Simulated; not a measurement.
## Pb: equation of state with PBE

Crystal: Pb.

```
Pb
1.0
     0.00000    3.43900    3.43900
     3.43900    0.00000    3.43900
     3.43900    3.43900    0.00000
Pb
2
Direct
  0.25000 0.25000 0.25000
  0.00000 0.00000 0.00000
```

This isn't the form of Pb at room conditions, which is fcc.

```yaml
Program: an electronic-structure code
Task: equation of state
Functional: PBE
Potentials_or_basis: all-electron LAPW, scalar-relativistic
Basis_error_allowed: 0.0005 eV/atom
k_mesh: 7 × 7 × 7
Occupations: fermi-dirac, width 0.05 eV
Spin: no spin polarisation
```

| Item | Value |
| --- | --- |
| Equilibrium volume | 43.99 Å³/atom (rough: see the caveat) |
| Bulk modulus | 25 GPa (rough) |

Energy against volume, from the lowest point:
```csv
volume (Å³/atom),energy (meV/atom)
38.232,77.04
39.045,54.13
39.859,35.84
40.672,21.68
41.486,11.24
42.299,4.13
43.112,0.00
```

All runs of the series together: 41 s on 1 thread of AMD EPYC 9R45 96-Core Processor (Zen 5), with other jobs on the host.

Caveat: the minimum lies near or beyond the end of the volumes run. Spin-orbit coupling is left out, which matters for the levels of Pb.
